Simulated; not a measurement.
Method: DFT, PBE, PAW with the program's default frozen-core files, scalar-relativistic.

Each compound is held at the geometry listed; prototypes and MP cells needn't be known phases (conventional cell, sites, settings):

SrCu2O3: Cmmm, a = 3.93 Å, b = 11.56 Å, c = 3.49 Å, α = 90.00°, β = 90.00°, γ = 90.00°; Sr 2d (0.000 0.000 0.500), Cu 4i (0.000 0.334 0.000), O 2b (0.500 0.000 0.000), O 4i (0.000 0.170 0.000); COD 4124613, reported; 8×8×8 k mesh, smearing 0.05 eV, no spin
SrO: Fm-3m, a = 5.14 Å, b = 5.14 Å, c = 5.14 Å, α = 90.00°, β = 90.00°, γ = 90.00°; Sr 4a (0.000 0.000 0.000), O 4b (0.500 0.000 0.000); COD 1100027, reported, may be off; 8×8×8 k mesh, smearing 0.02 eV, no spin
FeO: Fm-3m, a = 4.31 Å, b = 4.31 Å, c = 4.31 Å, α = 90.00°, β = 90.00°, γ = 90.00°; Fe 4a (0.000 0.000 0.000), O 4b (0.500 0.000 0.000); COD 9008636, reported, may be off; 15×15×15 k mesh, smearing 0.03 eV, cell moment 4.0 μB from parallel starts
TiO: Fm-3m, a = 4.28 Å, b = 4.28 Å, c = 4.28 Å, α = 90.00°, β = 90.00°, γ = 90.00°; Ti 4a (0.000 0.000 0.000), O 4b (0.500 0.000 0.000); rocksalt type, relaxed by us; 14×14×14 k mesh, smearing 0.05 eV, no spin

Semilocal functionals give too small gaps and can close them; gaps under 0.4 eV may also close off the mesh.

Problem. Order by the Bader charge on O, lowest value first.
A. FeO (Fm-3m)
B. SrO (Fm-3m)
C. SrCu2O3 (Cmmm, site i)
D. TiO (Fm-3m)

Solution. D (-1.52 e), B (-1.48 e), A (-1.34 e), C (-1.10 e).

Timing: 4 timed runs behind this (inputs of 2 to 6 atoms) took 7.9 to 33 s of wall time each, on 1 to 2 threads (processor not recorded). The program was a development build.
